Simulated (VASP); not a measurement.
# HfO2 (Fm-3m) in VASP: a series of runs

Runs on HfO2. Level: LDA. Tasks: single point, relaxation of cell and atoms.

All numbers are computed with VASP 6.6.1; they aren't measurements. Logs are shortened: lines on timing, memory, paths and dates and some standing lists are left out, and cuts for length are marked.

**1. The structure**

Symmetry: Fm-3m, No. 225, cubic system. The conventional cell has a = 5.002 Å, b = 5.002 Å, c = 5.002 Å, α = 90.00°, β = 90.00°, γ = 90.00°. Hf (site symmetry m-3m) is surrounded by 8 O at 2.17 Å. O (site symmetry -43m) is surrounded by 4 Hf at 2.17 Å.

Measurements of this composition are mostly on another form, of space group No. 14.

**2. Single point, LDA**

INCAR

```
SYSTEM = HfO2
ALGO = Fast ; EDIFF = 1E-6
ENCUT = 520 ; ISIF = 2
ISMEAR = 0 ; LASPH = .TRUE.
LCHARG = .FALSE. ; LREAL = .FALSE.
LWAVE = .FALSE. ; NBANDS = 18
NELM = 100 ; PREC = Accurate
SIGMA = 0.02
```

KPOINTS

```
k-points
0
G
  8 8 8
  0 0 0
```

POSCAR

```
HfO2
1.0
    0.0000000000      2.5008824420      2.5008824420
    2.5008824420      0.0000000000      2.5008824420
    2.5008824420      2.5008824420      0.0000000000
Hf O
1 2
Direct
    0.0000000000      0.0000000000      0.0000000000
    0.7500000000      0.7500000000      0.7500000000
    0.2500000000      0.2500000000      0.2500000000
```

Potentials or basis: VASP PAW LDA potentials, release 64 (Hf_pv, O).

Run with:

```console
> cat potpaw_LDA.64/Hf_pv/POTCAR potpaw_LDA.64/O/POTCAR > POTCAR
> mpirun -np 1 vasp_std > vasp.out
```

OUTCAR:

```text
SYSTEM = HfO2
   EDIFF = 1E-6
   ENCUT = 520
   ISIF = 2
   ISMEAR = 0
   LASPH = .TRUE.
   LREAL = .FALSE.
   NELM = 100
   PREC = Accurate

 ion  position               nearest neighbor table
   1  0.000  0.000  0.000-   2 2.17   2 2.17   2 2.17   2 2.17   3 2.17   3 2.17   3 2.17   3 2.17

   2  0.750  0.750  0.750-   1 2.17   1 2.17   1 2.17   1 2.17
   3  0.250  0.250  0.250-   1 2.17   1 2.17   1 2.17   1 2.17

  LATTYP: Found a face centered cubic cell.
 ALAT       =     5.0017648840

  Lattice vectors:

 A1 = (   0.0000000000,   2.5008824420,   2.5008824420)
 A2 = (   2.5008824420,   0.0000000000,   2.5008824420)
 A3 = (   2.5008824420,   2.5008824420,   0.0000000000)

Analysis of symmetry for initial positions (statically):
=====================================================================
 Subroutine PRICEL returns:
 Original cell was already a primitive cell.

 Routine SETGRP: Setting up the symmetry group for a
 face centered cubic supercell.

 Subroutine GETGRP returns: Found 48 space group operations
 (whereof 48 operations were pure point group operations)
 out of a pool of 48 trial point group operations.

The static configuration has the point symmetry O_h .

Analysis of symmetry for dynamics (positions and initial velocities):
=====================================================================
 Subroutine PRICEL returns:
 Original cell was already a primitive cell.

 Routine SETGRP: Setting up the symmetry group for a
 face centered cubic supercell.

 Subroutine GETGRP returns: Found 48 space group operations
 (whereof 48 operations were pure point group operations)
 out of a pool of 48 trial point group operations.

The dynamic configuration has the point symmetry O_h .

 Subroutine INISYM returns: Found 48 space group operations
 (whereof 48 operations are pure point group operations),
 and found     1 'primitive' translations

----------------------------------------------------------------------------------------

                                     Primitive cell

  volume of cell :      31.2831

  direct lattice vectors                    reciprocal lattice vectors
     0.000000000  2.500882442  2.500882442    -0.199929430  0.199929430  0.199929430
     2.500882442  0.000000000  2.500882442     0.199929430 -0.199929430  0.199929430
     2.500882442  2.500882442  0.000000000     0.199929430  0.199929430 -0.199929430

  length of vectors
     3.536781867  3.536781867  3.536781867     0.346287930  0.346287930  0.346287930

  position of ions in fractional coordinates (direct lattice)
     0.000000000  0.000000000  0.000000000
     0.750000000  0.750000000  0.750000000
     0.250000000  0.250000000  0.250000000

  ion indices of the primitive-cell ions
   primitive index   ion index
                 1           1
                 2           2
                 3           3

----------------------------------------------------------------------------------------

 KPOINTS: k-points

Automatic generation of k-mesh.
 Grid dimensions read from file:
 generate k-points for:    8    8    8

 Generating k-lattice:

  Cartesian coordinates                     Fractional coordinates (reciprocal lattice)
    -0.024991179  0.024991179  0.024991179     0.125000000  0.000000000  0.000000000
     0.024991179 -0.024991179  0.024991179     0.000000000  0.125000000  0.000000000
     0.024991179  0.024991179 -0.024991179     0.000000000  0.000000000  0.125000000

  Length of vectors
     0.043285991  0.043285991  0.043285991

  Shift w.r.t. Gamma in fractional coordinates (k-lattice)
     0.000000000  0.000000000  0.000000000

 Subroutine IBZKPT returns following result:
 ===========================================

 Found     29 irreducible k-points:

 Following reciprocal coordinates:
            Coordinates               Weight
  0.000000  0.000000  0.000000      1.000000
  0.125000  0.000000  0.000000      8.000000
  0.250000  0.000000  0.000000      8.000000
  0.375000  0.000000  0.000000      8.000000
  0.500000  0.000000  0.000000      4.000000
  0.125000  0.125000  0.000000      6.000000
[... 16 lines left out ...]
  0.500000  0.250000  0.125000     48.000000
 -0.375000  0.250000  0.125000     24.000000
 [... further k-points ...]
   k-points           NKPTS =     29   k-points in BZ     NKDIM =     29   number of bands    NBANDS=     18
   number of dos      NEDOS =    301   number of ions     NIONS =      3
   total plane-waves  NPLWV =  21952
   dimension x,y,z NGX =    28 NGY =   28 NGZ =   28
   dimension x,y,z NGXF=    56 NGYF=   56 NGZF=   56
   ions per type =               1   2
   NGX,Y,Z   is equivalent  to a cutoff of  13.16, 13.16, 13.16 a.u.
   NGXF,Y,Z  is equivalent  to a cutoff of  26.32, 26.32, 26.32 a.u.
 SYSTEM =  HfO2
   PREC   = accura    normal or accurate (medium, high low for compatibility)
   ISTART =      0    job   : 0-new  1-cont  2-samecut
   ICHARG =      2    charge: 1-file 2-atom 10-const
   ISPIN  =      1    spin polarized calculation?
   LNONCOLLINEAR =      F non collinear calculations
   LSORBIT =      F    spin-orbit coupling
   LASPH  =      T    aspherical Exc in radial PAW
   ENCUT  =  520.0 eV  38.22 Ry    6.18 a.u.   6.58  6.58  6.58*2*pi/ulx,y,z
   NELM   =    100;   NELMIN=  2; NELMDL= -5     # of ELM steps
   EDIFF  = 0.1E-05   stopping-criterion for ELM
   LREAL  =      F    real-space projection
   EDIFFG = 0.1E-04   stopping-criterion for IOM
   NSW    =      0    number of steps for IOM
   IBRION =     -1    ionic relax: 0-MD 1-quasi-New 2-CG
   NFREE  =      0    steps in history (QN), initial steepest desc. (CG)
   ISIF   =      2    stress and relaxation
   ISYM   =      2    0-nonsym 1-usesym 2-fastsym
   POTIM  = 0.5000    time-step for ionic-motion
   TEBEG  =    0.0;   TEEND  =   0.0 temperature during run
   PSTRESS=    0.0 pullay stress
   NELECT =      22.0000    total number of electrons
   NUPDOWN=      -1.0000    fix difference up-down
   EMIN   =  10.00;   EMAX   =-10.00  energy-range for DOS
   EFERMI =   0.00;   METHOD = LEGACY
   ISMEAR =     0;   SIGMA  =   0.02  broadening in eV -4-tet -1-fermi 0-gaus
   EFERMI_NEDOS =   21; number of points for ismear=-14 and -15
   IALGO  =     68    algorithm
   IMIX   =      4    mixing-type and parameters
     AMIX     =   0.40;   BMIX     =  1.00
     AMIX_MAG =   1.60;   BMIX_MAG =  1.00
  volume/ion in A,a.u.               =      10.43        70.37
  Fermi-wavevector in a.u.,A,eV,Ry     =   1.455836  2.751131 28.836982  2.119458
  Thomas-Fermi vector in A             =   2.572824
   LORBIT       =      0    0 simple, 1 ext, 2 COOP (PROOUT), +10 PAW based schemes
   GGA     = CA    functional components
   LHFCALC =     F    Hartree Fock is set to
   AEXX    =    0.0000 exact exchange contribution
   IVDW    =     0    specifies the selected vdW correction
   LEPSILON=     F    determine dielectric tensor
   LRPA    =     F    only Hartree local field effects (RPA)
 non-spin polarized calculation
 RMM-DIIS sequential band-by-band and
 Gauss-broadening in eV      SIGMA  =   0.02
  energy-cutoff  :      520.00
  volume of cell :       31.28
 maximum number of plane-waves:       869
 NGX is ok and might be reduce to    28
   NGX = 13   NGY = 13   NGZ = 13

 number of electron      22.0000000 magnetization

 Free energy of the ion-electron system (eV)
  ---------------------------------------------------
  ext. energy  EPLUGINS =         0.00000000
  ---------------------------------------------------
  free energy    TOTEN  =       -33.06755682 eV

  energy without entropy =      -33.06755682  energy(sigma->0) =      -33.06755682

 E-fermi :   4.5051     XC(G=0): -12.5262

 val. band max:        4.4161705422   @ k =   0.5000   0.5000   0.0000
 cond. band min:       8.1168722655   @ k =   0.5000   0.5000   0.0000
 fundamental gap:      3.7007017233
 Fermi energy:         4.5051416907

 k-point     1 :       0.0000    0.0000    0.0000
  band No.  band energies     occupation
      1     -24.8983      2.00000
      2     -24.8983      2.00000
      3     -24.8983      2.00000
      4     -14.3184      2.00000
      5     -10.9453      2.00000
      6      -1.2476      2.00000
[... 10 lines left out ...]
     17      15.3021      0.00000
     18      18.6806      0.00000

 k-point     2 :       0.1250    0.0000    0.0000
  band No.  band energies     occupation
      1     -24.9838      2.00000
      2     -24.9075      2.00000
      3     -24.9074      2.00000
      4     -14.0797      2.00000
      5     -11.1440      2.00000
      6      -1.0876      2.00000
[... 10 lines left out ...]
     17      15.0040      0.00000
     18      18.2501      0.00000

 k-point     3 :       0.2500    0.0000    0.0000
  band No.  band energies     occupation
      1     -25.1803      2.00000
      2     -24.9295      2.00000
      3     -24.9295      2.00000
      4     -13.5238      2.00000
      5     -11.5265      2.00000
      6      -0.6960      2.00000
[... 10 lines left out ...]
     17      14.4832      0.00000
     18      17.3019      0.00000

 k-point     4 :       0.3750    0.0000    0.0000
  band No.  band energies     occupation
      1     -25.3646      2.00000
      2     -24.9513      2.00000
      3     -24.9513      2.00000
      4     -13.0802      2.00000
      5     -11.6978      2.00000
      6      -0.3172      2.00000
[... 10 lines left out ...]
     17      14.2099      0.00000
     18      16.9496      0.00000

 k-point     5 :       0.5000    0.0000    0.0000
  band No.  band energies     occupation
      1     -25.4378      2.00000
      2     -24.9603      2.00000
      3     -24.9603      2.00000
      4     -12.9819      2.00000
      5     -11.6541      2.00000
      6      -0.1760      2.00000
[... 10 lines left out ...]
     17      14.1699      0.00000
     18      17.3984      0.00000

 k-point     6 :       0.1250    0.1250    0.0000
  band No.  band energies     occupation
      1     -24.9909      2.00000
      2     -24.9211      2.00000
      3     -24.9211      2.00000
      4     -13.9952      2.00000
      5     -11.2116      2.00000
      6      -1.0592      2.00000
[... 10 lines left out ...]
     17      14.9588      0.00000
     18      18.0880      0.00000

 k-point     7 :       0.2500    0.1250    0.0000
  band No.  band energies     occupation
      1     -25.1361      2.00000
      2     -24.9463      2.00000
      3     -24.9450      2.00000
      4     -13.5242      2.00000
      5     -11.5403      2.00000
      6      -0.7574      2.00000
[... 10 lines left out ...]
     17      14.5860      0.00000
     18      17.8160      0.00000

 k-point     8 :       0.3750    0.1250    0.0000
  band No.  band energies     occupation
      1     -25.3083      2.00000
      2     -24.9821      2.00000
      3     -24.9681      2.00000
      4     -13.0041      2.00000
      5     -11.7908      2.00000
      6      -0.4319      2.00000
[... 10 lines left out ...]
     17      14.7507      0.00000
     18      17.3088      0.00000
[... 229 lines left out ...]
     17      16.7176      0.00000
     18      19.2953      0.00000

 k-point    20 :      -0.3750    0.3750    0.0000
  band No.  band energies     occupation
      1     -25.3554      2.00000
      2     -25.1859      2.00000
      3     -25.0226      2.00000
      4     -12.3128      2.00000
      5     -11.9464      2.00000
      6      -1.7143      2.00000
[... 10 lines left out ...]
     17      17.1208      0.00000
     18      18.8225      0.00000

 k-point    21 :       0.5000    0.5000    0.0000
  band No.  band energies     occupation
      1     -25.4668      2.00000
      2     -25.0525      2.00000
      3     -25.0525      2.00000
      4     -12.4142      2.00000
      5     -11.8185      2.00000
      6      -2.4287      2.00000
[... 10 lines left out ...]
     17      18.0026      0.00000
     18      18.4099      0.00000

 k-point    22 :       0.3750    0.2500    0.1250
  band No.  band energies     occupation
      1     -25.2392      2.00000
      2     -25.0193      2.00000
      3     -24.9578      2.00000
      4     -13.0346      2.00000
      5     -11.8209      2.00000
      6      -0.6738      2.00000
[... 10 lines left out ...]
     17      14.5607      0.00000
     18      17.9592      0.00000

 k-point    23 :       0.5000    0.2500    0.1250
  band No.  band energies     occupation
      1     -25.3293      2.00000
      2     -25.0885      2.00000
      3     -24.9827      2.00000
      4     -12.6203      2.00000
      5     -11.9556      2.00000
      6      -0.6869      2.00000
[... 10 lines left out ...]
     17      15.3490      0.00000
     18      17.8733      0.00000

 k-point    24 :      -0.3750    0.2500    0.1250
  band No.  band energies     occupation
      1     -25.3644      2.00000
      2     -25.1161      2.00000
      3     -24.9951      2.00000
      4     -12.5525      2.00000
      5     -11.8854      2.00000
      6      -0.6905      2.00000
[... 10 lines left out ...]
     17      15.4370      0.00000
     18      17.9505      0.00000

 [... further k-points ...]

------------------------ aborting loop because EDIFF is reached ----------------------------------------

  FORCE on cell =-STRESS in cart. coord.  units (eV):
  Direction    XX          YY          ZZ          XY          YZ          ZX
  --------------------------------------------------------------------------------------
  -------------------------------------------------------------------------------------
  Total       -0.6505794     -0.6505794     -0.6505794      0.0000000      0.0000000     -0.0000000
  in kB      -33.3196968    -33.3196968    -33.3196968      0.0000000      0.0000000     -0.0000000
  external PRESSURE =     -33.3196968 kB  Pullay stress =       0.0000000 kB

 VOLUME and BASIS-vectors are now :
 -----------------------------------------------------------------------------
  energy-cutoff  :      520.00
  volume of cell :       31.28
      direct lattice vectors                 reciprocal lattice vectors
     0.000000000  2.500882442  2.500882442    -0.199929430  0.199929430  0.199929430
     2.500882442  0.000000000  2.500882442     0.199929430 -0.199929430  0.199929430
     2.500882442  2.500882442  0.000000000     0.199929430  0.199929430 -0.199929430

 POSITION                                       TOTAL-FORCE (eV/Angst)
 -----------------------------------------------------------------------------------
      0.00000      0.00000      0.00000        -0.000000      0.000000     -0.000000
      3.75132      3.75132      3.75132         0.000000      0.000000      0.000000
      1.25044      1.25044      1.25044        -0.000000     -0.000000     -0.000000
 -----------------------------------------------------------------------------------
    total drift:                                0.000000      0.000000      0.000000

  FREE ENERGIE OF THE ION-ELECTRON SYSTEM (eV)
  ---------------------------------------------------
  free  energy   TOTEN  =       -33.0675568191 eV

  energy  without entropy=      -33.0675568191  energy(sigma->0) =      -33.06755682
```

It took 8.7 s on 1 thread of Intel Xeon 6975P-C (Granite Rapids), shared host; peak memory 0.14 GiB.

Results:

```
Free energy            : -33.0676 eV
Pressure               : -3.3 GPa
Band gap on the k mesh : 3.70 eV, direct
```

Caveat: spin-orbit coupling is left out, which moves the levels of the heavy elements.

[end of part 1 of 2]
